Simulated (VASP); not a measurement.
Crystal: TePtSe.

```
Pt Se Te
1.0
     3.90767    0.00000    0.00000
    -1.95383    3.38414    0.00000
     0.00000    0.00000    5.34242
Pt Se Te
1 1 1
Direct
  0.33333 0.66667 0.99249
  0.66667 0.33333 0.75490
  0.00000 0.00000 0.25261
```

The cell comes from a database or a generator and needn't be the stable form of this composition.

Base run:

* Program: VASP 6.6.1
* Functional: PBEsol
* Potentials or basis: VASP PAW PBE potentials, release 64 (Pt, Se, Te)
* Cutoff: 520 eV
* k mesh: 6 × 6 × 4
* Occupations: gaussian, width 0.05 eV
* Spin: collinear spin, random start
* Starting moments: [0.13, 0.0, 0.0] μB
* Hubbard terms: Pt d U = 6 eV

Its results: band gap on the k mesh none (metal or under the smearing width); pressure -5.6 GPa; net moment 0.00 μB per cell; largest force 0.294 eV/Å.

Problem. The run is repeated on the same cell with these changes: hubbard terms from Pt d U = 6 eV to Pt d U = 7 eV; moments at the start from [0.13, 0.0, 0.0] to [0.28, 0.0, 0.0]. What comes out?

Solution. Band gap on the k mesh none (metal or under the smearing width); pressure -6.4 GPa; net moment 0.00 μB per cell; largest force 0.381 eV/Å.

Caveats: the PAW data sets were made with another functional, which shifts forces and pressure a little.

Of two timed runs behind this (PBEsol+U single point; inputs of 3 atoms), the shorter needed 38 s of wall time and the longer 40 s, on one MPI rank of AMD EPYC 9R45 (Zen 5). Launch command: `mpirun -np 1 vasp_std > vasp.out`. The hosts were shared with other jobs.
